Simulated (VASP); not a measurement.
Results of a calculation; reference values are marked as such.
# Density of states: plain input against converged settings

Plain means here: the program's defaults in the DOS step but for cutoff and precision. The error is the difference from a run with the tightest settings of the same material.

| Material | Functional | Tolerance | Density of states by 0.5 eV bins: error | Worst error over its tolerance |
|---|---|---|---|---|
| SnO₂ (P4_2/mnm) | LDA | density of states by 0.5 eV bins within 8 % | 15 % | 1.8 |
| LiCl (Fm-3m) | PBE | density of states by 0.5 eV bins within 4 % | 22 % | 5.4 |
| BN (P6_3mc) | PBE | density of states by 0.5 eV bins within 4 % | 30 % | 7.6 |
| BAs (F-43m) | PBE | density of states by 0.5 eV bins within 20 % | 65 % | 3.3 |
| NiO (Fm-3m) | PBE+U | density of states by 0.5 eV bins within 8 % | 86 % | 11 |
| SiC (P6_3mc) | revPBE | density of states by 0.5 eV bins within 20 % | 37 % | 1.9 |

6 of the 6 plain inputs miss the tolerance; the largest miss is NiO (Fm-3m), at 11 times it.

Run times: 6 timed runs behind this (inputs of 2 to 6 atoms) took 5.2 to 23 min of wall time each (median 9.3 min), on 1 to 8 MPI ranks of various AMD EPYC and Intel Xeon processors. The hosts were shared with other jobs.
